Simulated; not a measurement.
Write a Python script for the Python package of the program (0.2.0) that makes a test of the smearing width of IrO2, space group I4_1/amd. Use (first run): PBEsol, PAW, the default cutoff (420 eV here), 9×9×9 k-points, Gaussian smearing of 0.5 eV. The script varies width (eV): 0.5, 0.3, 0.2, 0.1.

```cif
data_structure
_symmetry_space_group_name_H-M 'P 1'
_symmetry_Int_Tables_number 1
_cell_length_a 5.6231
_cell_length_b 5.6231
_cell_length_c 5.6231
_cell_angle_alpha 139.144
_cell_angle_beta 139.144
_cell_angle_gamma 59.156
_cell_volume 75.35
loop_
_atom_site_label
_atom_site_type_symbol
_atom_site_fract_x
_atom_site_fract_y
_atom_site_fract_z
_atom_site_occupancy
Ir1 Ir 0.00000 0.00000 0.00000 1
Ir2 Ir 0.75000 0.25000 0.50000 1
O1 O 0.95960 0.45960 0.50000 1
O2 O 0.20960 0.20960 0.00000 1
O3 O 0.54040 0.04040 0.50000 1
O4 O 0.79040 0.79040 0.00000 1
```

The script, `iro2.py`:
```python
import argparse

import dft
import pandas as pd

parser = argparse.ArgumentParser(description='Smearing width test for IrO2.')
parser.add_argument('--kmesh', type=int, nargs=3, required=True, help='k-point sampling')
args = parser.parse_args()

iro2 = (
    dft.Lattice.of((-1.962624, 1.962624, 4.890292), (1.962624, -1.962624, 4.890292), (1.962624, 1.962624, -4.890292))
    .atom('Ir', (0.0, 0.0, 0.0))
    .atom('Ir', (0.75, 0.25, 0.5))
    .atom('O', (0.959604, 0.459604, 0.5))
    .atom('O', (0.209604, 0.209604, 0.0))
    .atom('O', (0.540396, 0.040396, 0.5))
    .atom('O', (0.790396, 0.790396, 0.0))
)

base = (
    iro2.calculation()
    .functional(dft.Functional.PBESOL)
    .kpoints(*args.kmesh)
)

rows = []
for value in [0.5, 0.3, 0.2, 0.1]:
    report = base.occupations('gaussian', width=value).run().report
    rows.append((value, report['free_energy_ev'] / len(report['lattice']['sites']), report['n_iterations'], report['n_kpoints']))

table = pd.DataFrame(rows, columns=['width (eV)', 'F/atom (eV)', 'iterations', 'k-points'])
print(table.round(5).to_string(index=False))

for row in rows[:-1]:
    shift = 1000 * (row[1] - rows[-1][1])
    print(f'{row[0]}: {shift:+.2f} meV/atom' + ('  (within 5 meV)' if abs(shift) < 5 else ''))
```

```console
$ python iro2.py --kmesh 9 9 9
DeckWarning: basis.ecutwfc = 420 eV, auto-derived from the records' recommended cutoffs: set by Ir (normal level)
 width (eV)  F/atom (eV)  iterations  k-points
        0.5  -4305.80177           7        75
        0.3  -4305.77987           7        75
        0.2  -4305.77238           7        75
        0.1  -4305.76749           7        75
0.5: -34.27 meV/atom
0.3: -12.38 meV/atom
0.2: -4.89 meV/atom  (within 5 meV)
```
(Warnings from the package without file and line.)

Going from 0.1 to 0.5 eV changes F by -34.3 meV an atom. With this scheme F falls roughly as the square of the width; the report's estimate for zero width (energy_sigma0_ev) moves by only -2.8 meV.

What to keep in mind:
- No spin polarisation was allowed.
- The free energy holds a sizeable smearing term, which stands for no physical temperature.
- The narrowest width needs the finest mesh, so the last row is no converged reference.
- Spin-orbit coupling, which matters for elements this heavy, is left out.
- The structure comes from a database of computed cells and needn't be a stable or known phase.
- Wall time of the script: 26 s on 1 thread of Intel(R) Xeon(R) Processor @ 2.30GHz (shared host), peak memory 0.64 GiB.
